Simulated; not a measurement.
**Convergence of BeCo**

```yaml
crystal:
  lattice:
    - [2.57175, 0.00000, 0.00000]
    - [0.00000, 2.57175, 0.00000]
    - [0.00000, 0.00000, 2.57175]
  atoms:
    - { symbol: Be, position: [0.00000, 0.00000, 0.00000] }
    - { symbol: Co, position: [0.50000, 0.50000, 0.50000] }
```

Atom numbers follow the list: Be1, Co2.

Structure from Materials Project entry mp-2773 (possibly hypothetical), not relaxed further.

The magnetic state is the one reached from the start moments; no search over orders was made, so it needn't be the ground state.

All numbers below come from DFT, LDA, all-electron LAPW, scalar-relativistic.

Settings: a Γ-centred 13×13×13 k mesh, Fermi–Dirac smearing of 0.03 eV, basis error target 0.5 meV/atom, spin-polarised from start moments Co2 -2 μB. One setting is then changed at a time.

```
basis error target (meV/atom)  free energy less the base's (meV/atom)  P (GPa)  moment (μB)  cutoff chosen (eV)
                   0.5 (base)                                     0.0    -8.63       -0.378                 308
                            3                                     0.3    -8.63       -0.379                 252
                           10                                       ?    -8.61       -0.379                 217
                           30                                       ?    -8.56       -0.379                 186
                          0.1                                    -0.1    -8.63       -0.378                 362
```

What belongs in the row "10", column "free energy less the base's (meV/atom)"?

1.2.

What belongs in the row "30", column "free energy less the base's (meV/atom)"?

3.6.

Run times: 5 timed runs behind this (inputs of 2 atoms) took 18 to 62 s of wall time each (median 32 s), on one thread of Arm Neoverse V2 (where recorded). Some hosts were shared, and the program was a development build.
